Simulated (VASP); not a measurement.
Crystal: Cu2O (Cuprite).

```
Cu O
1.0
     4.26000    0.00000    0.00000
     0.00000    4.26000    0.00000
     0.00000    0.00000    4.26000
Cu O
4 2
Cartesian
  3.1950 1.0650 3.1950
  3.1950 3.1950 1.0650
  1.0650 3.1950 3.1950
  1.0650 1.0650 1.0650
  2.1300 2.1300 2.1300
  0.0000 0.0000 0.0000
```

| Quantity | Value |
| --- | --- |
| Program | VASP 6.6.1 |
| Task | relaxation of cell and atoms |
| Functional | optPBE-vdW |
| Potentials or basis | VASP PAW PBE potentials, release 64 (Cu, O) |
| Cutoff | 600 eV |
| k mesh | 6 × 6 × 6 |
| Occupations | fermi-dirac, width 0.05 eV |
| Spin | no spin polarisation |

At the start: pressure 5.5 GPa; volume 12.88 Å³/atom.

Problem. Where does the relaxation end?

Solution. Over 3 steps the energy falls by 10.2 meV/atom and the volume is 13.50 Å³/atom (+4.8 %); space group Pn-3m (No. 224, to 0.05 Å).

The path:
```tsv
step	energy change (eV)	largest force (eV/Å)	pressure (GPa)	volume (Å³)
1	0.0000	0.0000	5.53	77.31
2	-0.0533	0.0000	-1.70	82.39
3	-0.0609	0.0000	0.00	81.00
```

Final structure:
```
Cu O
1.0
     4.32671    0.00000    0.00000
     0.00000    4.32671    0.00000
     0.00000    0.00000    4.32671
Cu O
4 2
Direct
  0.75000 0.25000 0.75000
  0.75000 0.75000 0.25000
  0.25000 0.75000 0.75000
  0.25000 0.25000 0.25000
  0.50000 0.50000 0.50000
  0.00000 0.00000 0.00000
```

Caveat: the PAW data sets were made with another functional, which shifts forces and pressure a little.

Run time: the optPBE-vdW cell relaxation behind this (6 atoms in its input) took 6.2 min (wall time) on one MPI rank of Intel Xeon Platinum 8375C (Ice Lake). Launch command: `mpirun -np 1 vasp_std > vasp.out`. The host was shared, so the time is rough.
